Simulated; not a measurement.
## As₂Ir: levels and charges under dearer methods

A database entry relaxed whole under PBEsol at zero pressure (P2_1/c, No. 14):

```xyz
12
Lattice="6.0587 0.0000 0.0006 0.0000 6.0756 0.0000 -2.4268 0.0000 5.6727" Properties=species:S:1:pos:R:3 pbc="T T T"
As    1.5987    2.2490    1.0552
As    3.2466    5.2867    1.7818
As    2.0332    3.8266    4.6181
As    0.3853    0.7888    3.8915
As    0.0220    3.8115    2.1327
As    4.8233    0.7737    0.7043
As    3.6099    2.2641    3.5407
As   -1.1914    5.3019    4.9690
Ir    0.9405   -0.0010    1.6642
Ir    3.9048    3.0368    1.1728
Ir    2.6914    0.0010    4.0091
Ir   -0.2729    3.0388    4.5005
```

Its volume is 17.40 Å³ an atom, +0.3 % against the entry's 17.34, a cell as deposited in COD (1971).

Single points on this cell with plane-wave PAW DFT (hybrids 420 eV; fermi-dirac occupations of width 0.020 eV; no moments): HSE06 on a 4×2×4 Γ-centred mesh; PBE0 on a 4×2×4 Γ-centred mesh. A PBEsol run on the same cell placed the band edges, to judge whether these meshes hold them.

How do gap, pressure and charges move from level to level?

The runs give:

| level | gap (eV), or kind | pressure (GPa) | Bader charge of As (e) | Bader charge of Ir (e) |
| --- | --- | --- | --- | --- |
| HSE06 | 1.44 | -0.6 | +0.17 | -0.34 |
| PBE0 | 2.10 | -0.7 | +0.16 | -0.33 |

PBE0 keeps its exact exchange at long range, where HSE06 screens it, and its gap is wider by 0.66 eV on their common mesh. Under PBEsol spin-orbit coupling moves the gap by -0.07 eV, which both lack.

Caveats: the relaxation kept the start's symmetry; HSE06 is read on its mesh and at the zone's corners, PBE0 on its mesh alone; hybrid pressures are good to a few tenths of a GPa; pressure is positive in compression.

Cost: 5 timed runs behind this (inputs of 12 atoms) needed 56 s to 5.5 min of wall time each (median 3.1 min), on 4 threads of Intel Xeon Platinum 8488C (Sapphire Rapids). Launch command: `dft run input.yaml --threads 4 --pin off --max-ram 10240MiB --backend cpu --events-out ev --progress --plain --runs-dir out`. The hosts were shared, so the times are rough. The program was a development build.
